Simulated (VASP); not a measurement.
Set up this calculation in VASP 6.6.1, as an ASE script.

```yaml
Task: density of states
Functional: PBEsol
Potentials_or_basis: VASP PAW PBE potentials, release 64 (As, Ga_d)
Cutoff: 520 eV
k_mesh: 8 × 8 × 8
Occupations: fermi-dirac, width 0.1 eV
Spin: no spin polarisation
Further_INCAR_settings: ALGO = Normal; EDIFF = 1.00e-06
```

The system is GaAs.

```
As Ga
1.0
     0.00809    2.80238    2.73786
     2.90106   -0.01653    2.76248
     2.90375    2.82969   -0.01922
As Ga
1 1
Direct
  0.75000 0.75000 0.75000
  0.00000 0.00000 0.00000
```

The cell isn't the ideal one: cell strained at random at fixed volume.

These files were run (other wordings do the same):

run.py

```python
from ase import Atoms
from ase.calculators.vasp import Vasp
from ase.dft.dos import DOS

atoms = Atoms(
    ['As', 'Ga'],
    cell=[[0.008093, 2.802377, 2.737855], [2.901061, -0.01653, 2.762478], [2.903752, 2.829691, -0.019221]],
    scaled_positions=[[0.75, 0.75, 0.75], [0.0, 0.0, 0.0]],
    pbc=True,
)
calc = Vasp(
    directory='calc',
    xc='pbesol',
    pp='PBE',
    setups='recommended',
    prec='Accurate',
    encut=520,
    ediff=1e-06,
    ismear=-1,
    sigma=0.1,
    lreal=False,
    lasph=True,
    nelm=60,
    algo='Normal',
    isif=2,
    lwave=False,
    lcharg=False,
    lorbit=11,
    kpts=[8, 8, 8],
    gamma=True,
)
atoms.calc = calc

print('energy (eV):', atoms.get_potential_energy())
print('free energy (eV):', atoms.get_potential_energy(force_consistent=True))
print('forces (eV/A):')
print(atoms.get_forces())
print('stress (eV/A^3, Voigt):', atoms.get_stress())
print('Fermi level (eV):', calc.get_fermi_level())
dos = DOS(calc, width=0.1, window=(-10, 10), npts=201)
print('E - E_F (eV), DOS (1/eV)')
for e, g in zip(dos.get_energies(), dos.get_dos()):
    print(f'{e:8.3f} {g:10.4f}')
```

Potentials or basis: VASP PAW PBE potentials, release 64 (As, Ga_d).

The run is started by

```bash
$ python run.py
```

It gave:

The pressure is 0.4 GPa and the largest force is 0.120 eV/Å. The band gap on the k mesh is 0.30 eV, direct and the valence electrons inside the program's atomic spheres are As 2.83; Ga 11.68.

Caveat: the PAW data sets were made with another functional, which shifts forces and pressure a little.

It took 3.2 min on 1 thread of Intel(R) Xeon(R) Platinum 8488C (Sapphire Rapids) (shared host), peak memory 0.3 GiB.
